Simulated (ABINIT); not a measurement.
DyN:

```xyz
2
Lattice="0.0000 2.4525 2.4525 2.4525 0.0000 2.4525 2.4525 2.4525 0.0000" Properties=species:S:1:pos:R:3 pbc="T T T"
Dy    0.0000    0.0000    0.0000
N     2.4525    2.4525    2.4525
```

```yaml
Program: ABINIT 10.8.3 (patched build)
Task: relaxation of cell and atoms
Functional: PBEsol
Potentials_or_basis: unnamed-code PAW PBE default generated set, frozen core
Cutoff: 435 eV
k_mesh: 7 × 7 × 7
Occupations: fermi-dirac, width 0.05 eV
Spin: collinear spin, ferromagnetic start
Starting_moments: "[5.0, 0.0] μB"
```

At the start: pressure -8.1 GPa; volume 14.75 Å³/atom.

Task: Where does the relaxation end?

Result: Over 5 steps the energy falls by 21.7 meV/atom and the volume is 13.94 Å³/atom (-5.5 %); space group Fm-3m (No. 225, to 0.05 Å); moment 5.03 μB per cell.

The path:
```csv
step,energy change (eV),largest force (eV/Å),pressure (GPa),volume (Å³)
1,0.0000,0.0000,-8.08,29.50
2,-0.0294,0.0000,-4.82,28.78
3,-0.0433,0.0000,0.46,27.79
4,-0.0434,0.0000,-0.01,27.87
5,-0.0434,0.0000,0.00,27.87
```

Final structure:
```
CELL_PARAMETERS angstrom
0.00000 2.40642 2.40642
2.40642 0.00000 2.40642
2.40642 2.40642 0.00000
ATOMIC_POSITIONS crystal
Dy 0.00000 0.00000 0.00000
N 0.50000 0.50000 0.50000
```

Caveat: Libxc's GGAs can fail where the two spin gradients oppose each other; the magnetic or orbital state may not be the lowest; the PAW data sets were made with another functional, which shifts forces and pressure a little; without U or exact exchange the f levels are misplaced, which can shift volumes; the atomic spheres overlap.

The PBEsol cell relaxation behind this (2 atoms in its input) needed 12 min of wall time on one thread of Intel Xeon 6975P-C (Granite Rapids). The command was `abinit run.abi > log 2>&1`. The host was shared with other jobs.
